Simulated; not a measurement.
A plane-wave DFT run (scalar-relativistic PAW potentials unless the input names others): input and command.

```yaml
crystal:
  lattice:
    - [0.0, 3.0933796579, 3.0933796579]
    - [3.0933796579, 0.0, 3.0933796579]
    - [3.0933796579, 3.0933796579, 0.0]
  atoms:
    - { symbol: In, position: [-0.0079103387, 0.0079103387, -0.0079103387] }
    - { symbol: As, position: [0.7621226633, 0.7378773367, 0.7621226633] }
basis:
  ecutwfc: 420
kpoints:
  mp_grid: { grid: [8, 8, 8] }
hamiltonian:
  xc: pbe
scf:
  occupations: { method: gaussian, width: 0.15 }
  mixing: { preconditioner: none }
output:
  forces: true
  eigenvalues: true
  stress: true
```

```bash
dft run input.yaml --threads 2 --pin off --max-ram 5120MiB --backend cpu --events-out ev --progress --plain --runs-dir out
```

Abridged log:
```
Basis set: ecut = 420 eV, 1139 PW (Γ), exchange–correlation on 60×60×60 points (8 copies of the dense FFT grid, shifted against one another)
Bands: 18, of which v1, the nominal top of the filled ones, is band 14 counted from 1 (13 counted from 0)
Symmetry: 4 space group operations
k-points: 95 of 512 (time reversal used)
SCF iter   1: F=—  HF=-10454.418817 eV  |F-HF|=—  |Δ(HF+E_count)|=         —  Δρ=2.39e-3  dr2=7.52e-3  ethr=1.77e-3  ⟨swp⟩=5.1  Hψ=8102  notcnv=0
SCF iter   2: F=—  HF=-10454.415850 eV  |F-HF|=—  |Δ(HF+E_count)|=   2.97e-3  Δρ=9.68e-4  dr2=6.85e-4  ethr=2.69e-5  ⟨swp⟩=2.0  Hψ=3326  notcnv=0
SCF iter   3: F=—  HF=-10454.415726 eV  |F-HF|=—  |Δ(HF+E_count)|=   1.24e-4  Δρ=2.87e-4  dr2=7.10e-5  ethr=2.45e-6  ⟨swp⟩=2.0  Hψ=2565  notcnv=0
SCF iter   4: F=—  HF=-10454.415778 eV  |F-HF|=—  |Δ(HF+E_count)|=   5.23e-5  Δρ=1.04e-4  dr2=8.04e-6  ethr=2.54e-7  ⟨swp⟩=2.0  Hψ=2089  notcnv=0
SCF iter   5: F=—  HF=-10454.415790 eV  |F-HF|=—  |Δ(HF+E_count)|=   1.18e-5  Δρ=3.23e-5  dr2=7.48e-7  ethr=2.87e-8  ⟨swp⟩=2.0  Hψ=3041  notcnv=0
SCF iter   6: F=-10454.415790 eV  HF=-10454.415790 eV  |F-HF|=1.02e-8  |Δ(HF+E_count)|=   1.87e-7  Δρ=5.98e-6  dr2=1.65e-8  ethr=3.57e-10  ⟨swp⟩=6.5  Hψ=8233  notcnv=0
SCF 1 converged in 6 iterations: F = -10454.415790 eV  dr2 = 1.65e-8
SCF converged after 6 iterations
Free energy (F): -10454.415790 eV
Harris-Foulkes:  -10454.415790 eV  (|F-HF|=1.02e-8)
Internal energy: -10454.415255 eV  (E = F + TS)
E sigma→0 (E₀):  -10454.415523 eV
Entropy (-TS):   -0.000535 eV (-0.268 meV/atom)
Fermi energy:    7.155055 eV
--- Forces (eV/Å), atoms counted from 1 ---
  atom   1  In     0.00000000     0.81255946     0.00000000
  atom   2  As     0.00000000    -0.81257327     0.00000000
--- Stress (GPa, compression-positive) ---
        0.389248       0.000000       2.149100
        0.000000       0.055646       0.000000
        2.149100       0.000000       0.389248
  P = ⅓ Tr σ = 0.2780 GPa (2.780 kbar)
```

Apart from outputs and empty bands, the input differs from a reference run on usual settings in kpoints.mp_grid.grid: [16, 16, 16] → [8, 8, 8]; scf.mixing.preconditioner: not typed → "none". The reference, at the same geometry (not necessarily relaxed), gave pressure 0.27 GPa, largest force 0.815 eV/Å, no gap on the mesh. This run converged in 6 SCF iterations (reference: 6) with an energy at zero smearing 1.57 meV/atom above the reference's, pressure 0.28 GPa, largest force 0.813 eV/Å, gap on the mesh 0.18 eV. Its k mesh is looser than usual, and the result moved.

Time: 4.3 s on 2 threads of Intel(R) Xeon(R) Platinum 8375C CPU @ 2.90GHz (Ice Lake), with other jobs on the host, peak memory 0.46 GiB.